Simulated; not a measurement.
# CrCoO4: the cost of one run

Program: an electronic-structure code. Level of theory: DFT, PAW plane waves, pbe. These are calculated values, not measurements.

3 further runs of the same task are left out: 3 for a known fault of the program.

### 1 The starting structure

It takes space group Cmcm (No. 63, orthorhombic). Conventional cell: a = 5.524 Å, b = 8.308 Å, c = 6.234 Å, α = 90.00°, β = 90.00°, γ = 90.00°. Around Cr (site symmetry m2m) lie 4 O at 1.67 to 1.68 Å. Co (site symmetry 2/m) is surrounded by 6 O at 2.00 to 2.10 Å. O (site symmetry m) is surrounded by 1 Cr at 1.67 Å and 1 Co at 2.00 Å. O (site symmetry m) is surrounded by 1 Cr at 1.68 Å and 2 Co at 2.10 Å.

Coordinates:

```
CELL_PARAMETERS angstrom
2.76200 -4.15400 0.00000
2.76200 4.15400 0.00000
0.00000 0.00000 6.23400
ATOMIC_POSITIONS crystal
Cr 0.64300 0.35700 0.25000
Cr 0.35700 0.64300 0.75000
Co 0.00000 0.00000 0.00000
Co 0.00000 0.00000 0.50000
O 0.76000 0.24000 0.03300
O 0.24000 0.76000 0.53300
O 0.24000 0.76000 0.96700
O 0.76000 0.24000 0.46700
O 0.77800 0.72200 0.25000
O 0.22200 0.27800 0.75000
O 0.72200 0.77800 0.75000
O 0.27800 0.22200 0.25000
```

### 2 A run

input.yaml reads:

```yaml
crystal:
  lattice:
    - [2.762, -4.154, 0.0]
    - [2.762, 4.154, 0.0]
    - [0.0, 0.0, 6.234]
  atoms:
    - { symbol: Cr, position: [0.643, 0.357, 0.25], spin: 3.0 }
    - { symbol: Cr, position: [0.357, 0.643, 0.75], spin: 3.0 }
    - { symbol: Co, position: [0.0, 0.0, 0.0], spin: 3.0 }
    - { symbol: Co, position: [0.0, 0.0, 0.5], spin: 3.0 }
    - { symbol: O, position: [0.76, 0.24, 0.033] }
    - { symbol: O, position: [0.24, 0.76, 0.533] }
    - { symbol: O, position: [0.24, 0.76, 0.967] }
    - { symbol: O, position: [0.76, 0.24, 0.467] }
    - { symbol: O, position: [0.778, 0.722, 0.25] }
    - { symbol: O, position: [0.222, 0.278, 0.75] }
    - { symbol: O, position: [0.722, 0.778, 0.75] }
    - { symbol: O, position: [0.278, 0.222, 0.25] }
  symmetry: { tolerance: 0.0003 }
hamiltonian:
  xc: pbe
  pseudopotentials: { kind: paw, paw: { folder: soft_1 } }
basis:
  ecutwfc: 420
magnetization:
  spin_polarized: true
scf:
  occupations: { method: fermi_dirac, width: 0.05 }
kpoints:
  mp_grid: { grid: [5, 5, 4], shift: [0, 0, 0] }
output:
  forces: true
  stress: true
  eigenvalues: true
```

Run with:

```
$ dft run input.yaml --threads 4 --pin off --max-ram 10240MiB --backend cpu --events-out ev --progress --plain --runs-dir out
```

**Question.** How long does this run take on 4 threads of AMD EPYC 9R45 (Zen 5), shared host, and how much memory does it need?

About 49 s, with a peak of 2.4 GiB.
